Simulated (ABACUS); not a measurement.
# CoTe: single point with PBE

The system is CoTe.

```xyz
4
Lattice="3.8860 0.0000 0.0000 -1.9430 3.3654 0.0000 0.0000 0.0000 5.3600" Properties=species:S:1:pos:R:3 pbc="T T T"
Te    1.9430    1.1218    4.0200
Te    0.0000    2.2436    1.3400
Co    0.0000    0.0000    2.6800
Co    0.0000    0.0000    0.0000
```

- Program: ABACUS 3.10.1
- Task: single point
- Functional: PBE
- Potentials or basis: PseudoDojo NC SR 0.4.1 PBE standard
- Cutoff: 1320 eV
- Density cutoff: 5279 eV
- Basis: plane waves
- k mesh: 8 × 8 × 5
- Occupations: fermi-dirac, width 0.05 eV
- Spin: collinear spin, ferromagnetic start
- Starting moments: [0.0, 0.0, 2.0, 2.0] μB

```json
{
  "Pressure": "0.9 GPa",
  "Band gap on the k mesh": "none (metal or under the smearing width)",
  "Net moment": "0.03 μB per cell",
  "Absolute moment": "0.03 μB per cell"
}
```

Stress tensor (GPa, compression positive):
```
 1.67  0.00  0.00
 0.00  1.67  0.00
 0.00  0.00 -0.73
```

Levels at points of the mesh, in eV from the Fermi level:
Spin up:
| k point | band 31 | band 32 | band 33 | band 34 | band 35 | band 36 |
| --- | --- | --- | --- | --- | --- | --- |
| (0.00, 0.00, 0.00) | -0.70 | -0.70 | 0.46 | 1.30 | 2.16 | 2.16 |
| (0.50, 0.50, 0.00) | -1.02 | -0.77 | -0.66 | -0.18 | 1.18 | 2.71 |
Spin down:
```tsv
k point	band 31	band 32	band 33	band 34	band 35	band 36
(0.00, 0.00, 0.00)	-0.69	-0.69	0.48	1.30	2.17	2.17
(0.50, 0.50, 0.00)	-1.00	-0.76	-0.65	-0.16	1.19	2.72
```

Run time: 57 s on 4 MPI ranks on AMD EPYC 9R45 96-Core Processor (Zen 5), with other jobs on the host, peak memory 0.68 GiB a rank.

Caveat: the starting moments collapsed, and a magnetic state may lie lower. Spin-orbit coupling is left out, which matters for the levels of Te.
